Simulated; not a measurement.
**ZnSe (Stilleite): convergence with xc grid**

Input of the first run (xc grid 1); the others differ in this setting and in those tied to it:

input.yaml

```yaml
crystal:
  lattice:
    - [0.0, 2.8338, 2.8338]
    - [2.8338, 0.0, 2.8338]
    - [2.8338, 2.8338, 0.0]
  atoms:
    - { symbol: Se, position: [0.749229, 0.752418, 0.748792] }
    - { symbol: Zn, position: [-0.009201, -0.008646, 0.007868] }
hamiltonian:
  xc: pbesol
  pseudopotentials: { kind: paw }
kpoints:
  mp_grid: { grid: [6, 6, 6] }
scf:
  occupations: { method: gaussian, width: 0.1 }
output:
  forces: true
  stress: true
  eigenvalues: true
basis:
  xc_grid: 1
```

Potentials or basis: built-in PAW.

Launch:

```console
$ dft run input.yaml --threads 2 --pin off --max-ram 5632MiB --backend cpu --events-out ev --progress --plain --runs-dir out
```

The cell isn't the ideal one: atoms moved at random, drawn with an rms of 0.05 Å.

Hardware: 2 threads of Intel(R) Xeon(R) Processor @ 2.50GHz (Skylake/Cascade Lake), with other jobs on the host.

```tsv
xc grid	energy less the tightest run, at zero smearing (meV/atom)	SCF cycles	CPU time (s)	peak memory (GiB)
1	-0.01	6	14	0.41
2	0.00	6	14	0.42
3	0.00	6	14	0.43
4	0.00	6	15	0.47
5	0.00	6	17	0.52
```

Against the tightest run, the energy stays within 1 meV/atom from 1 on. The tightest run that finished is the yardstick and may itself not be fully converged.
